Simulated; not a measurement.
# IrO2 (Pa-3): notebook

Aim: see how the results for IrO2 move with the level of theory and the settings. Levels: PBEsol+U, PBEsol+D4. Tasks: single point, relaxation of cell and atoms.

Program: an electronic-structure code. These are calculated values, not measurements. Logs are shortened: lines on timing, memory, paths and dates and some standing lists are left out, and cuts for length are marked.

## Step 1: The crystal as given

The structure is cubic, space group Pa-3 (No. 205). The conventional cell has a = 4.903 Å, b = 4.903 Å, c = 4.903 Å, α = 90.00°, β = 90.00°, γ = 90.00°. Ir (site symmetry -3) has 6 O at 2.01 Å as nearest neighbours. O (site symmetry 3) has 3 Ir at 2.01 Å as nearest neighbours.

Measurements of this composition are mostly on another form, of space group No. 136.

## Step 2: Single point, PBEsol+U

File input.yaml:

```yaml
crystal:
  lattice:
    - [4.9033745779, 0.0, 0.0]
    - [0.0, 4.9033745779, 0.0]
    - [0.0, 0.0, 4.9033745779]
  atoms:
    - { symbol: Ir, position: [0.0, 0.0, 0.0] }
    - { symbol: Ir, position: [0.0, 0.5, 0.5] }
    - { symbol: Ir, position: [0.5, 0.0, 0.5] }
    - { symbol: Ir, position: [0.5, 0.5, 0.0] }
    - { symbol: O, position: [0.34986536, 0.34986536, 0.34986536] }
    - { symbol: O, position: [0.65013464, 0.84986536, 0.15013464] }
    - { symbol: O, position: [0.15013464, 0.65013464, 0.84986536] }
    - { symbol: O, position: [0.84986536, 0.15013464, 0.65013464] }
    - { symbol: O, position: [0.65013464, 0.65013464, 0.65013464] }
    - { symbol: O, position: [0.34986536, 0.15013464, 0.84986536] }
    - { symbol: O, position: [0.84986536, 0.34986536, 0.15013464] }
    - { symbol: O, position: [0.15013464, 0.84986536, 0.34986536] }
hamiltonian:
  xc: pbesol
  pseudopotentials: { kind: paw }
  hubbard: { sites: [{ species: Ir, l: d, u_eff: 8.0 }] }
kpoints:
  mp_grid: { grid: [5, 5, 5] }
scf:
  occupations: { method: fermi_dirac, width: 0.05 }
output:
  forces: true
  stress: true
  eigenvalues: true
```

Potentials or basis: built-in PAW.

On the command line:

```console
$ dft run input.yaml --threads 4 --pin off --max-ram 11264MiB --backend cpu --events-out ev --progress --plain --runs-dir out
```

The program printed:

```text
Warning: RAYON_NUM_THREADS=4 ignored (pool sized by the plan → 4); use --threads N
Ir: projections on atomic orbitals take those of the free atom [Kr 4d10 4f14] 5s2 5p6 5d7 6s2, of charge +0.00 (hamiltonian.pseudopotentials.projection_atoms); the dataset's partial waves leave at most 8.4e-5 of an orbital's norm unspanned inside its sphere
O: projections on atomic orbitals take those of the free atom [He] 2s2 2p4, of charge +0.00 (hamiltonian.pseudopotentials.projection_atoms); the dataset's partial waves leave at most 1.9e-8 of an orbital's norm unspanned inside its sphere
Engine: dft, aarch64-unknown-linux-gnu
Pseudopotentials: kind: paw
Pseudopotential: Ir, paw, valence charge 17, recommended cutoff 420 eV (normal), Ir.paw
Pseudopotential: O, paw, valence charge 6, recommended cutoff 420 eV (normal), O.paw
Functional definition: PBEsol
  exchange = pbesol_x
  correlation = pbesol_c
Crystal: 12 atoms, lattice volume = 117.892 Å³
Basis set: ecut = 420 eV, 2325 PW (Γ), exchange–correlation on 72×72×72 points (8 copies of the dense FFT grid, shifted against one another)
Bands: 70, of which v1, the nominal top of the filled ones, is band 58 counted from 1 (57 counted from 0)
Symmetry: 24 space group operations
Space group: Pa-3 (ITA 205), of the structure as read, at distance tolerance 4.9e-5 Å
k-points: 11 of 125
Non-local potential: Ir, projectors of the file, l = 0: 3, l = 1: 2, l = 2: 2, l = 3: 1
Non-local potential: O, projectors of the file, l = 0: 2, l = 1: 2, l = 2: 1
PAW form: soft (Blöchl's): semilocal exchange-correlation on the pseudo side does not see the compensation charge
PAW frozen core: Ir, regenerated for the run's functional, and the local potential with it (the file was generated under x = pbe(κ = 0.804, μ = 0.2195149727645171), c = pbe(β = 0.06672455060314922))
PAW frozen core: O, regenerated for the run's functional, and the local potential with it (the file was generated under x = pbe(κ = 0.804, μ = 0.2195149727645171), c = pbe(β = 0.06672455060314922))
PAW one-centre angular grid: Ir, 590 points (default); XC on 64 Gauss nodes
PAW one-centre angular grid: O, 110 points (default); XC on 64 Gauss nodes
Initial density: superposition of atomic densities (chi_scale 0.1, normalization cell, long waves of neutral atoms under a Hubbard term (reshape's long-wave potential 0.00 eV rms, cloud 2.07 Å wide))
Initial wavefunctions: pseudopotential atomic-orbital guess
Functional: x = pbesol(κ = 0.804, μ = 0.12345679012345678), c = pbesol(β = 0.046)
SCF iter   1: F=—  HF=-51642.956703 eV  |F-HF|=—  |Δ(HF+E_count)|=         —  Δρ=1.29e-1  dr2=1.64e1  ethr=3.10e-3  ⟨swp⟩=5.8  Hψ=2541  notcnv=0  defer=7
preconditioner: auto → Kerker (q_TF=auto, 2.721 Å⁻¹)  [metal: Δε(μ)=0.029 eV  Ē_g=10.598 eV  σ=0.050 eV  W_gap=0.14  n_scr=32 (ndim 8)  ℏωp=31.3 eV  f_vac=0.000  D(μ)=9.40/eV (n_scr^D=92)]
SCF iter   2: F=—  HF=-51645.140611 eV  |F-HF|=—  |Δ(HF+E_count)|=    2.18e0  Δρ=6.28e-2  dr2=1.51e0  ethr=3.10e-3  ⟨swp⟩=3.5  Hψ=1511  notcnv=0  defer=18
SCF iter   3: F=—  HF=-51647.862825 eV  |F-HF|=—  |Δ(HF+E_count)|=    2.72e0  Δρ=3.66e-2  dr2=4.25e-1  ethr=1.31e-3  ⟨swp⟩=2.1  Hψ=1267  notcnv=0  defer=18
SCF iter   4: F=—  HF=-51649.125546 eV  |F-HF|=—  |Δ(HF+E_count)|=    1.26e0  Δρ=6.90e-3  dr2=2.92e-2  ethr=3.66e-4  ⟨swp⟩=3.5  Hψ=1518  notcnv=0  defer=18
SCF iter   5: F=—  HF=-51649.125309 eV  |F-HF|=—  |Δ(HF+E_count)|=   2.37e-4  Δρ=1.27e-3  dr2=1.14e-3  ethr=2.52e-5  ⟨swp⟩=2.2  Hψ=1220  notcnv=0  defer=18
SCF iter   6: F=—  HF=-51649.125514 eV  |F-HF|=—  |Δ(HF+E_count)|=   2.05e-4  Δρ=2.86e-4  dr2=9.50e-5  ethr=9.87e-7  ⟨swp⟩=2.5  Hψ=1344  notcnv=0  defer=18
SCF iter   7: F=—  HF=-51649.125542 eV  |F-HF|=—  |Δ(HF+E_count)|=   2.78e-5  Δρ=5.88e-5  dr2=3.80e-6  ethr=8.19e-8  ⟨swp⟩=2.2  Hψ=1128  notcnv=0  defer=18
SCF iter   8: F=—  HF=-51649.125543 eV  |F-HF|=—  |Δ(HF+E_count)|=   7.33e-7  Δρ=1.31e-5  dr2=1.67e-7  ethr=3.27e-9  ⟨swp⟩=2.4  Hψ=1157  notcnv=0  defer=18
SCF iter   9: F=-51649.125543 eV  HF=-51649.125543 eV  |F-HF|=1.01e-8  |Δ(HF+E_count)|=   3.18e-8  Δρ=4.24e-6  dr2=2.02e-8  ethr=8.62e-11  ⟨swp⟩=10.2  Hψ=2820  notcnv=0
SCF 1 converged in 9 iterations: F = -51649.125543 eV  dr2 = 2.02e-8
SCF converged after 9 iterations
Free energy (F): -51649.125543 eV
Harris-Foulkes:  -51649.125543 eV  (|F-HF|=1.01e-8)
Internal energy: -51649.043391 eV  (E = F + TS)
E sigma→0 (E₀):  -51649.084467 eV
Entropy (-TS):   -0.082152 eV (-6.846 meV/atom)
Fermi energy:    14.587838 eV
--- Per-component energies (eV) ---
  E_band       = -787.809210
  E_kinetic    = 3879.851826
  E_local      = -7726.351711  (includes V_loc(G=0)·N_el)
  E_nonlocal   = 695.134682
  E_hartree    = 2794.450227
  E_xc         = -1636.638793
  E_vxc        = -1930.947401  (∫ρ·V_xc dr)
  E_hubbard    = 20.305958  (on-site DFT+U / exact-exchange correction)
  E_vhub       = -74.083919  (the Hubbard potential's part of the band-sum identity)
  E_paw        = -37571.943918  (= ΣΔE_a)
  E_vpaw       = -1220.330256  (= ΣTr[D̂ρ^β])
  E_aug_tail   = 0.020020  (compensation charges beyond the density's cutoff)
  E_ewald      = -12105.215125
  E_core_change = 1.343442  (= ΣΔE_core)
  E_smearing   = -0.082152  (= −TS)
  E_closure    = 0.000000  (closes the sum)
  Σ components = -51649.125543   (vs F -51649.125543, Δ=0.00e0)
--- Forces (eV/Å), atoms counted from 1 ---
  atom   1  Ir     0.00000000    -0.00000000     0.00000000
  atom   2  Ir     0.00000000    -0.00000000     0.00000000
  atom   3  Ir     0.00000000    -0.00000000     0.00000000
  atom   4  Ir     0.00000000    -0.00000000    -0.00000000
  atom   5  O      0.18948056     0.18948056     0.18948056
  atom   6  O     -0.18948056     0.18948056    -0.18948056
  atom   7  O     -0.18948056    -0.18948056     0.18948056
  atom   8  O      0.18948056    -0.18948056    -0.18948056
  atom   9  O     -0.18948056    -0.18948056    -0.18948056
  atom  10  O      0.18948056    -0.18948056     0.18948056
  atom  11  O      0.18948056     0.18948056    -0.18948056
  atom  12  O     -0.18948056     0.18948056     0.18948056
  max |Σ_I F_I| component: 1.11e-16 eV/Å
--- Stress (GPa, compression-positive) ---
       -0.414872       0.000000       0.000000
        0.000000      -0.414872       0.000000
        0.000000       0.000000      -0.414872
  P = ⅓ Tr σ = -0.4149 GPa (-4.149 kbar)
--- Band table (eV; the first three rows and the last of 11) ---
  k-point 0: bands = ["-76.9623", "-76.9603", "-76.9603", "-76.9603", "-33.9916", "-33.9916", "-33.9916", "-33.9558", "-33.9558", "-33.9445", "-33.9445", "-33.9445", "-33.5716", "-33.5600", "-33.5600", "-33.5600", "-5.4058", "-3.7713", "-3.7713", "-3.7713", "-3.1305", "-3.1305", "-3.1305", "-2.3066", "5.6773", "5.6773", "5.6773", "6.8150", "6.8150", "6.8150", "8.3761", "8.3761", "9.6464", "9.6464", "9.6464", "9.8247", "9.8247", "9.8247", "10.2406", "10.2406", "10.6789", "10.7511", "10.7511", "10.7511", "11.0924", "11.0924", "11.1893", "11.1893", "11.1893", "12.0959", "12.2102", "12.2102", "12.2102", "13.1191", "13.5871", "13.5871", "13.5871", "14.8016", "14.8016", "14.8016", "17.7967", "17.7967", "17.7967", "20.2219", "20.7743", "20.7743", "20.9716", "20.9716", "20.9716", "25.8294"]
  k-point 1: bands = ["-76.9621", "-76.9605", "-76.9602", "-76.9602", "-33.9883", "-33.9881", "-33.9881", "-33.9591", "-33.9548", "-33.9477", "-33.9475", "-33.9456", "-33.5709", "-33.5615", "-33.5606", "-33.5606", "-5.2514", "-3.8702", "-3.7179", "-3.6761", "-3.2294", "-3.1625", "-3.1584", "-2.4606", "5.8689", "5.8720", "6.0120", "6.9402", "6.9747", "7.0141", "8.1970", "8.4439", "8.6483", "9.0297", "9.1373", "9.1661", "9.5777", "10.1651", "10.2561", "10.3570", "10.6053", "10.6443", "10.7239", "10.8865", "11.0545", "11.1341", "11.1808", "11.4970", "11.6661", "12.0733", "12.4991", "12.5315", "12.6325", "13.1524", "13.4035", "13.6387", "13.7264", "14.6404", "14.6633", "14.7125", "17.9834", "18.0520", "18.1059", "20.3154", "20.6683", "20.6968", "20.7356", "20.8228", "20.8774", "25.0775"]
  k-point 2: bands = ["-76.9616", "-76.9610", "-76.9600", "-76.9600", "-33.9811", "-33.9808", "-33.9791", "-33.9680", "-33.9546", "-33.9542", "-33.9521", "-33.9486", "-33.5686", "-33.5650", "-33.5616", "-33.5615", "-4.8298", "-4.2786", "-3.5907", "-3.5169", "-3.2836", "-3.2260", "-3.1441", "-2.8220", "6.2796", "6.3117", "6.7458", "7.2768", "7.3693", "7.5313", "7.6767", "7.7415", "7.9424", "8.3820", "8.9314", "8.9866", "9.0589", "9.3942", "9.6117", "9.7200", "10.5071", "10.6105", "10.8599", "10.8712", "11.3658", "11.3691", "11.4935", "11.7112", "12.3709", "12.3904", "12.6914", "12.6927", "13.2462", "13.2700", "13.4523", "13.8942", "13.9759", "14.1838", "14.3279", "14.3782", "18.5468", "18.6785", "18.7705", "19.4214", "20.0825", "20.1600", "20.5099", "20.5641", "22.2493", "23.7799"]
  k-point 10: bands = ["-76.9614", "-76.9613", "-76.9613", "-76.9611", "-33.9886", "-33.9859", "-33.9859", "-33.9840", "-33.9461", "-33.9461", "-33.9430", "-33.9430", "-33.5638", "-33.5630", "-33.5626", "-33.5626", "-4.0896", "-3.8653", "-3.8246", "-3.8246", "-3.3628", "-3.3628", "-3.2697", "-3.2523", "6.3401", "6.3401", "6.3845", "6.4493", "7.5612", "7.5612", "7.7599", "7.7599", "8.9641", "9.4673", "9.4673", "9.7743", "10.0392", "10.0392", "10.1551", "10.2019", "10.2019", "10.7905", "10.7905", "10.8433", "10.8433", "10.9175", "11.1856", "11.3471", "11.3471", "11.5469", "11.9095", "11.9996", "11.9996", "12.2966", "12.4141", "12.4141", "15.0186", "15.1220", "15.1220", "15.2020", "18.2492", "18.5251", "18.5273", "18.5273", "20.5920", "20.5920", "20.8527", "20.8527", "24.5150", "25.1422"]
Occupation matrices written to <dir>
```

Wall time 2.9 s (4 threads of Arm Neoverse V1, shared host); peak memory 0.54 GiB.

What came out:

* Free energy: -51649.1255 eV
* Pressure: -0.4 GPa
* Largest force: 0.328 eV/Å
* Band gap on the k mesh: none (metal or under the smearing width)

Forces in eV/Å, atoms in the order of the input:
```
Ir   0.000  0.000  0.000
Ir   0.000  0.000  0.000
Ir   0.000  0.000  0.000
Ir   0.000  0.000  0.000
O    0.189  0.189  0.189
O   -0.189  0.189 -0.189
O   -0.189 -0.189  0.189
O    0.189 -0.189 -0.189
O   -0.189 -0.189 -0.189
O    0.189 -0.189  0.189
O    0.189  0.189 -0.189
O   -0.189  0.189  0.189
```

Levels at points of the mesh, in eV from the Fermi level:
| k point | band 56 | band 57 | band 58 | band 59 | band 60 | band 61 |
| --- | --- | --- | --- | --- | --- | --- |
| (0.00, 0.00, 0.00) | -1.00 | -1.00 | 0.21 | 0.21 | 0.21 | 3.21 |

Eigenvalues of the final occupation matrices:
| site | spin | trace | eigenvalues |
| --- | --- | --- | --- |
| site 1 | 1 | 3.58 | 0.38 0.38 0.93 0.93 0.97 |
| site 2 | 1 | 3.58 | 0.38 0.38 0.93 0.93 0.97 |
| site 3 | 1 | 3.58 | 0.38 0.38 0.93 0.93 0.97 |
| site 4 | 1 | 3.58 | 0.38 0.38 0.93 0.93 0.97 |

Caveat: the pressure holds a Pulay correction of +0.9 GPa for the finite cutoff; U without spin polarisation on a metal has little footing; the PAW data sets come from PBE, with cores solved anew for the run's functional, which leaves a small shift of forces and pressure. The run has no spin-orbit coupling, so splittings on Ir are missing.

## Step 3: Relaxation of cell and atoms, PBEsol+D4

input.yaml: that of step 2 with these lines changed.

```diff
@@ -21,5 +21,5 @@
   pseudopotentials: { kind: paw }
-  hubbard: { sites: [{ species: Ir, l: d, u_eff: 8.0 }] }
+  dispersion: d4
 kpoints:
-  mp_grid: { grid: [5, 5, 5] }
+  mp_grid: { grid: [6, 6, 6] }
 scf:
@@ -30 +30,5 @@
   eigenvalues: true
+relax:
+  f_tol: 0.01
+  max_steps: 40
+  cell: { stress_tol: 0.05 }
```

Potentials or basis: built-in PAW.

On the command line:

```console
$ dft run input.yaml --threads 4 --pin off --max-ram 11264MiB --backend cpu --events-out ev --progress --plain --runs-dir out
```

The program printed:

```text
Warning: RAYON_NUM_THREADS=4 ignored (pool sized by the plan → 4); use --threads N
[... 7 set-up lines as earlier in the session ...]
Crystal: 12 atoms, lattice volume = 117.892 Å³
Basis set: ecut = 420 eV, 2325 PW (Γ), exchange–correlation on 72×72×72 points (8 copies of the dense FFT grid, shifted against one another)
Bands: 70, of which v1, the nominal top of the filled ones, is band 58 counted from 1 (57 counted from 0)
[... 1 set-up line as earlier in the session ...]
[... 138 lines left out ...]
  k-point 0: bands = ["-76.5464", "-76.5435", "-76.5435", "-76.5435", "-33.5778", "-33.5778", "-33.5778", "-33.5365", "-33.5365", "-33.5235", "-33.5235", "-33.5235", "-33.1535", "-33.1402", "-33.1402", "-33.1402", "-4.8551", "-3.2957", "-3.2957", "-3.2957", "-2.4104", "-2.4104", "-2.4104", "-1.5254", "7.3621", "7.3621", "7.3621", "7.8086", "7.8086", "7.8086", "8.8273", "8.8273", "10.2810", "10.2810", "10.2810", "10.8673", "10.8673", "10.8673", "10.8840", "10.8840", "12.8892", "12.9405", "12.9405", "12.9405", "13.4439", "14.1395", "14.1395", "14.1395", "14.4319", "14.4319", "14.4760", "14.4760", "14.4760", "14.8167", "14.8167", "14.8167", "15.4713", "16.9695", "16.9695", "16.9695", "18.1040", "18.1040", "18.1040", "21.3182", "21.3182", "21.4031", "21.6193", "21.6193", "21.6193", "26.8168"]
  k-point 1: bands = ["-76.5462", "-76.5437", "-76.5435", "-76.5435", "-33.5750", "-33.5750", "-33.5748", "-33.5393", "-33.5357", "-33.5262", "-33.5259", "-33.5244", "-33.1528", "-33.1413", "-33.1407", "-33.1406", "-4.7397", "-3.3226", "-3.2492", "-3.2194", "-2.5249", "-2.4472", "-2.4446", "-1.6553", "7.4816", "7.5211", "7.5926", "7.9174", "7.9667", "8.0062", "8.7468", "8.8738", "9.6562", "9.8851", "10.1396", "10.3311", "10.5798", "11.3062", "11.3910", "11.5415", "12.2714", "12.5860", "12.5964", "12.6819", "13.1915", "13.8575", "13.9866", "14.2565", "14.5303", "14.5409", "14.5802", "14.5924", "14.8237", "14.9283", "15.2069", "15.3031", "15.5405", "16.9103", "16.9169", "17.0172", "18.1573", "18.2767", "18.2975", "20.9988", "21.2216", "21.3837", "21.4209", "21.4800", "21.8269", "26.3441"]
  k-point 2: bands = ["-76.5456", "-76.5442", "-76.5435", "-76.5435", "-33.5683", "-33.5677", "-33.5673", "-33.5467", "-33.5332", "-33.5328", "-33.5321", "-33.5267", "-33.1507", "-33.1440", "-33.1416", "-33.1415", "-4.4152", "-3.5184", "-3.1288", "-3.0459", "-2.6782", "-2.5427", "-2.4936", "-1.9797", "7.7285", "7.9033", "7.9716", "8.2033", "8.5115", "8.6514", "8.7310", "8.9310", "8.9976", "9.4284", "9.4624", "9.7968", "10.5503", "10.9875", "11.4280", "11.4342", "12.0248", "12.0762", "12.3733", "12.6523", "12.7050", "13.4521", "14.0163", "14.0605", "14.7005", "14.8205", "14.9244", "15.0587", "15.0963", "15.3180", "15.4050", "15.7822", "15.9575", "16.6858", "16.7288", "16.8499", "18.5538", "18.8169", "18.9057", "20.2149", "20.7818", "20.8841", "21.0324", "21.1793", "22.8814", "25.3854"]
  k-point 23: bands = ["-76.5442", "-76.5442", "-76.5442", "-76.5442", "-33.5744", "-33.5744", "-33.5744", "-33.5744", "-33.5212", "-33.5212", "-33.5212", "-33.5212", "-33.1431", "-33.1431", "-33.1431", "-33.1431", "-3.3566", "-3.3566", "-3.3566", "-3.3566", "-2.6220", "-2.6220", "-2.6220", "-2.6220", "7.5691", "7.5691", "7.5691", "7.5691", "8.3067", "8.3067", "8.3067", "8.3067", "11.0476", "11.0476", "11.0476", "11.0476", "11.9137", "11.9137", "11.9137", "11.9137", "11.9461", "11.9461", "11.9461", "11.9461", "12.7956", "12.7956", "12.7956", "12.7956", "13.6959", "13.6959", "13.6959", "13.6959", "14.7947", "14.7947", "14.7947", "14.7947", "17.4680", "17.4680", "17.4680", "17.4680", "18.6126", "18.6126", "18.6126", "18.6126", "21.4461", "21.4461", "21.4461", "21.4461", "26.3269", "26.3269"]
--- Relaxed structure (4 steps of the walk, 4 accepted, 2 SCFs on fresh bases) ---
  F+E_penalty+E_count = -51674.53420739 eV   max|allowed force component| = 1.066e-4 eV/Å   (the final SCF, on the basis selected at the relaxed cell)
  cell:  # Å, volume = 113.9318 Å³
    - [4.8478410042475355, 1.6691392851356043e-33, -1.283953296258157e-34]
    - [1.9901276092001435e-33, 4.8478410042475355, 0.0]
    - [-1.283953296258157e-34, 0.0, 4.8478410042475355]
  atoms:
    - { symbol: Ir, position: [-4.894438810985307e-21, -1.1055673549519467e-20, -7.370449033012978e-21] }
    - { symbol: Ir, position: [-4.894438810985183e-21, 0.5, 0.5] }
    - { symbol: Ir, position: [0.5, -1.1055673549519478e-20, 0.5] }
    - { symbol: Ir, position: [0.5, 0.5, -7.37044903301298e-21] }
    - { symbol: O, position: [0.34961067665626905, 0.34961067665626905, 0.34961067665626905] }
    - { symbol: O, position: [0.6503893233437309, 0.8496106766562691, 0.15038932334373092] }
    - { symbol: O, position: [0.15038932334373092, 0.6503893233437309, 0.8496106766562691] }
    - { symbol: O, position: [0.8496106766562691, 0.15038932334373092, 0.6503893233437309] }
    - { symbol: O, position: [0.6503893233437309, 0.6503893233437309, 0.6503893233437309] }
    - { symbol: O, position: [0.34961067665626905, 0.15038932334373092, 0.8496106766562691] }
    - { symbol: O, position: [0.8496106766562691, 0.34961067665626905, 0.15038932334373092] }
    - { symbol: O, position: [0.15038932334373092, 0.8496106766562691, 0.34961067665626905] }
```

Wall time 25 s (4 threads of Arm Neoverse V1, shared host); peak memory 0.58 GiB.

Results:

* Free energy: -51674.5342 eV
* Relaxed volume: 9.49 Å³/atom
* Relaxed cell: a = 4.848 Å, b = 4.848 Å, c = 4.848 Å, α = 90.00°, β = 90.00°, γ = 90.00°
* Space group after relaxing (to 0.05 Å): Pa-3 (No. 205)
* Energy gained by relaxing: 11.7 meV/atom
* Ionic steps: 6
* Pressure after relaxing: 0.0 GPa
* Band gap on the k mesh: none (metal or under the smearing width)

Step by step:
```tsv
step	energy change (eV)	largest force (eV/Å)	volume (Å³)
1	0.0000	0.0846	117.89
2	-0.1594	0.0243	113.85
3	-0.1590	0.0023	114.03
4	-0.1402	0.0021	114.03
5	-0.1409	0.0002	113.93
6	-0.1405	0.0002	113.93
```

Final structure:
```xyz
12
Lattice="4.8478 0.0000 0.0000 0.0000 4.8478 0.0000 0.0000 0.0000 4.8478" Properties=species:S:1:pos:R:3 pbc="T T T"
Ir    0.0000    0.0000    0.0000
Ir    0.0000    2.4239    2.4239
Ir    2.4239    0.0000    2.4239
Ir    2.4239    2.4239    0.0000
O     1.6949    1.6949    1.6949
O     3.1530    4.1188    0.7291
O     0.7291    3.1530    4.1188
O     4.1188    0.7291    3.1530
O     3.1530    3.1530    3.1530
O     1.6949    0.7291    4.1188
O     4.1188    1.6949    0.7291
O     0.7291    4.1188    1.6949
```

Caveat: the plane-wave basis is chosen anew once the cell has moved, so the energies of steps on either side of that aren't comparable; the pressure holds a Pulay correction of +0.9 GPa for the finite cutoff; pairwise dispersion overbinds metals, which lowers pressure and volume; the PAW data sets come from PBE, with cores solved anew for the run's functional, which leaves a small shift of forces and pressure. Spin-orbit coupling is left out, which matters for the levels of Ir.
